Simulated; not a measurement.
**KAlO2 (Fd-3m) by several functionals**

All numbers come from a plane-wave code. The values are computed, spin-unpolarised, and not measurements.

An 8-atom cell of KAlO2 started from a crystallographic database, relaxed with r2SCAN. It is cubic, Fd-3m (No. 227); conventional cell a = 7.979 Å, 15.88 Å³ an atom. Around K lie 12 O at 3.31 Å and 4 Al at 3.46 Å and 4 K at 3.46 Å; around Al lie 4 O at 1.73 Å and 4 K at 3.46 Å; around O lie 2 Al at 1.73 Å and 6 K at 3.31 Å.

```yaml
crystal:
  lattice:
    - [0.00000, 3.98971, 3.98971]
    - [3.98971, 0.00000, 3.98971]
    - [3.98971, 3.98971, 0.00000]
  atoms:
    - { symbol: K, position: [0.00000, 0.00000, 0.00000] }
    - { symbol: K, position: [0.25000, 0.25000, 0.25000] }
    - { symbol: Al, position: [0.75000, 0.75000, 0.75000] }
    - { symbol: Al, position: [0.50000, 0.50000, 0.50000] }
    - { symbol: O, position: [0.62500, 0.62500, 0.62500] }
    - { symbol: O, position: [0.12500, 0.62500, 0.62500] }
    - { symbol: O, position: [0.62500, 0.62500, 0.12500] }
    - { symbol: O, position: [0.62500, 0.12500, 0.62500] }
```

Relaxed lattice by functional, symmetry kept:
```
functional  k mesh  a (Å)  volume (Å³/atom)
       PBE   6×6×6  8.066             16.40
    r2SCAN   6×6×6  7.979             15.88
```

On this one geometry the levels give:

| level | k mesh | gap (eV) | kind | edges | least direct gap (eV) |
| --- | --- | --- | --- | --- | --- |
| PBE | 6×6×6 | 3.06 | indirect | L → Γ | 3.07 |
| r2SCAN | 6×6×6 | 3.72 | indirect | L → Γ | 3.73 |
| HSE06 | 4×4×4 | 4.56 | indirect | L → Γ | 4.57 |
| PBE0 | 4×4×4 | 5.30 | indirect | L → Γ | 5.31 |

PBE: smearing of 0.02 eV; the others have fixed occupations.
Wave cutoffs: 420 eV, 500 eV (r2SCAN).

HSE06 gives an indirect gap of 4.56 eV, from L to Γ; the least direct gap is 4.57 eV at Γ. Least and direct gap differ so little that the kind isn't settled.

r2SCAN covers 44 % of the step from PBE to HSE06. Direct and least gap lie within 0.04 eV at some levels, so the kind of gap isn't settled.

r2SCAN (ground state on 4×4×4): The clamped-ion dielectric constant comes out as 2.49 in all directions. Born charges, averaged over directions: K +1.21, Al +2.42, O -1.82 e.

The meshes of the hybrids are coarse, so their gaps aren't converged to the digits shown.

Run times: 7 timed runs behind this (inputs of 8 atoms) needed 3.8 to 24 s of wall time each (median 15 s), on 2 threads of AMD EPYC 7R13 (Zen 3), plus one NVIDIA H100 GPU for 2 of the runs. For example: PBE band structure, 3.8 s on 2 threads; r2SCAN single point, 4.7 s on 2 threads; PBE relaxation, 9.9 s on 2 threads; r2SCAN relaxation, 15 s on 2 threads; PBE0 single point, 23 s on one NVIDIA H100 GPU, with 2 threads; HSE06 single point, 24 s on one NVIDIA H100 GPU, with 2 threads. This isn't a like-for-like benchmark. The hosts were shared, and the program was a development build.
